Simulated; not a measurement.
**AgI: strain and displacement**

```
CELL_PARAMETERS angstrom
4.58000 0.00000 0.00000
-2.29000 3.96640 0.00000
0.00000 0.00000 7.51000
ATOMIC_POSITIONS crystal
Ag 0.33333 0.66667 0.00000
Ag 0.66667 0.33333 0.50000
I 0.33333 0.66667 0.37500
I 0.66667 0.33333 0.87500
```

Atoms are numbered in the order listed.

The cell is COD entry 1011050, as deposited and not checked against the literature; nothing was relaxed. It is an old determination, and later ones may differ.

Spin–orbit coupling is left out, though it moves levels of the heavy atoms by tenths of an eV or more.

All numbers below come from DFT, LDA, all-electron LAPW, scalar-relativistic.

The runs use a Γ-centred 8×8×4 k mesh, Fermi–Dirac smearing of 0.01 eV, basis error target 0.5 meV/atom, no spin polarisation.

The unchanged cell is at -2.24 GPa.

x, y and z are the Cartesian axes of the cell as listed; fractional coordinates follow a strain, and an engineering shear is twice the off-diagonal strain component.

(1) One change gave: energy change under 1 meV/atom; stress change (xx, yy, zz, yz, xz, xy) 0.01, 0.01, 0.00, 0.12, 0.12, 0.19 GPa, compression positive; change of the force on I4 (-0.057, -0.021, -0.002) eV/Å; gap on the k mesh 1.08 → 1.06 eV. Which change was it?
A. equal xy, yz and zx engineering shear strains of -2 %
B. equal xy, yz and zx engineering shear strains of +1 %
C. equal xy, yz and zx engineering shear strains of +3 %
D. equal xy, yz and zx engineering shear strains of +2 %
E. equal xy, yz and zx engineering shear strains of -1 %
F. equal xy, yz and zx engineering shear strains of -3 %

Results:

(1) E. For equal xy, yz and zx engineering shear strains of -3 %: energy change +4 meV/atom; stress change (xx, yy, zz, yz, xz, xy) 0.09, 0.06, 0.04, 0.36, 0.36, 0.58 GPa, compression positive; change of the force on I4 (-0.187, -0.072, -0.017) eV/Å; gap on the k mesh 1.08 → 1.03 eV. For equal xy, yz and zx engineering shear strains of +2 %: energy change +2 meV/atom; stress change (xx, yy, zz, yz, xz, xy) 0.04, 0.03, 0.02, -0.22, -0.23, -0.37 GPa, compression positive; change of the force on I4 (0.103, 0.033, -0.007) eV/Å; gap on the k mesh 1.08 → 1.05 eV. For equal xy, yz and zx engineering shear strains of -2 %: energy change +2 meV/atom; stress change (xx, yy, zz, yz, xz, xy) 0.04, 0.03, 0.02, 0.24, 0.24, 0.38 GPa, compression positive; change of the force on I4 (-0.120, -0.045, -0.007) eV/Å; gap on the k mesh 1.08 → 1.05 eV. For equal xy, yz and zx engineering shear strains of +1 %: energy change under 1 meV/atom; stress change (xx, yy, zz, yz, xz, xy) 0.01, 0.01, 0.00, -0.11, -0.11, -0.19 GPa, compression positive; change of the force on I4 (0.053, 0.018, -0.002) eV/Å; gap on the k mesh 1.08 → 1.07 eV. For equal xy, yz and zx engineering shear strains of +3 %: energy change +4 meV/atom; stress change (xx, yy, zz, yz, xz, xy) 0.08, 0.07, 0.03, -0.33, -0.33, -0.55 GPa, compression positive; change of the force on I4 (0.150, 0.045, -0.016) eV/Å; gap on the k mesh 1.08 → 1.04 eV.

Time and hardware: 7 timed runs behind this (inputs of 4 atoms) took 4.3 to 12 min of wall time each (median 4.7 min), on one thread of Arm Neoverse V1 or Intel Xeon 6975P-C (Granite Rapids). Launch command: `dft run input.yaml --threads 1 --pin off --max-ram 6144MiB --backend cpu --events-out ev --progress --plain --runs-dir out`. The hosts were shared, and the program was a development build.
